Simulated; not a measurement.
Runs of the program on SiO2. The structure is tetragonal, space group I-42d (No. 122). The conventional cell has a = 4.955 Å, b = 4.955 Å, c = 7.311 Å, α = 90.00°, β = 90.00°, γ = 90.00°. Si (site symmetry -4) is surrounded by 4 O at 1.61 Å. O (site symmetry 2) has 2 Si at 1.61 Å as nearest neighbours. The cell comes from a database or a generator and needn't be the stable form of this composition.

```csv
task,level,cell,k mesh,cutoff (eV),gap on the mesh (eV),pressure (GPa),relaxed volume (Å³/atom),largest force (eV/Å)
single point,PBE,as given,10 × 10 × 10,420,(a),4.4,-,0.27
single point,PBE,as given,8 × 8 × 8,500,5.93,4.5,-,0.27
relaxation of cell and atoms,r2SCAN+rVV10,relaxed,8 × 8 × 8,500,6.57,0.0,14.38,-
relaxation of cell and atoms,PBE,relaxed,8 × 8 × 8,420,5.74,0.0,15.52,-
relaxation of cell and atoms,RPBE+D3(BJ),relaxed,8 × 8 × 8,420,(b),0.0,13.45,-
```

Alike in all rows: potentials or basis built-in PAW; no spin polarisation; smearing fermi-dirac 0.05 eV.

Task: Fill in the values left out.

Result: (a) 5.92; (b) 6.38.

Caveats: the plane-wave basis is chosen anew once the cell has moved, so the energies of steps on either side of that aren't comparable (some runs); the PAW data sets come from PBE, with cores solved anew for the run's functional, which leaves a small shift of forces and pressure (some runs).

A k mesh can miss the band edges.

Cost: 5 timed runs behind this (inputs of 6 atoms) needed 6.3 s to 1.8 min of wall time each (median 49 s), on 2 threads of Arm Neoverse V1. For example: PBE single point (2 runs), 6.3 to 9 s each; PBE cell relaxation, 49 s; RPBE+D3(BJ) cell relaxation, 81 s. Each time covers all that its run computed. The hosts were shared, so the times are rough. The program was a development build.
